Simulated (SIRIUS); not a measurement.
## SnS2 (Berndtite-2T) under changes of volume

One of the cells (22.880 Å³/atom); the others are scaled copies at fixed shape and fractional positions:

```xyz
3
Lattice="3.6631 0.0000 0.0000 -1.8316 3.1723 0.0000 0.0000 0.0000 5.9069" Properties=species:S:1:pos:R:3 pbc="T T T"
Sn    0.0000    0.0000    0.0000
S     1.8316    1.0574    4.4301
S     0.0000    2.1149    1.4767
```

- Program: SIRIUS 7.12.0
- Functional: PBEsol
- Potentials or basis: all-electron FP-LAPW
- Cutoff: 170 eV
- Basis: apw+lo standard
- k mesh: 8 × 8 × 5
- Occupations: fermi-dirac, width 0.05 eV
- Spin: no spin polarisation

```tsv
volume (Å³/atom)	energy over the lowest point (meV/atom)	gap on the mesh (eV)
21.086	?	?
21.535	17.47	1.46
21.983	6.47	1.42
22.880	0.00	1.33
23.329	3.44	1.29
23.778	10.75	1.25
```

Question: What does the run at 21.086 Å³/atom give?

Answer: Energy over the lowest point 34.56 meV/atom; gap on the mesh 1.51 eV.

Worked out: A Birch-Murnaghan fit of order 3 (a polynomial in V^(-2/3)) to the other rows has its minimum at 22.74 Å³/atom with B0 = V·E''(V) = 80 GPa and B' = 4.7 at fixed shape and positions, which overstates the stiffness. It gives 34.51 meV/atom at 21.086 Å³/atom, against the run's 34.56. A straight line through the other rows of the gap, of slope -2.14 eV per unit of ln V, extrapolates to 1.51 eV, against the run's 1.51.

Energies are extrapolated to zero smearing.

Caveats: spin-orbit coupling is left out, which moves the levels of the heavy elements; an odd mesh through Γ misses points on the zone boundary, where band edges often lie; this functional lacks dispersion, which binds the layers, so the pressure and a relaxed spacing across them are unreliable.

Run times: 6 timed runs behind this (PBEsol equation of state; inputs of 3 atoms) took 92 s to 1.8 min of wall time each (median 1.7 min), on one thread of Arm Neoverse V2. The hosts were shared with other jobs.
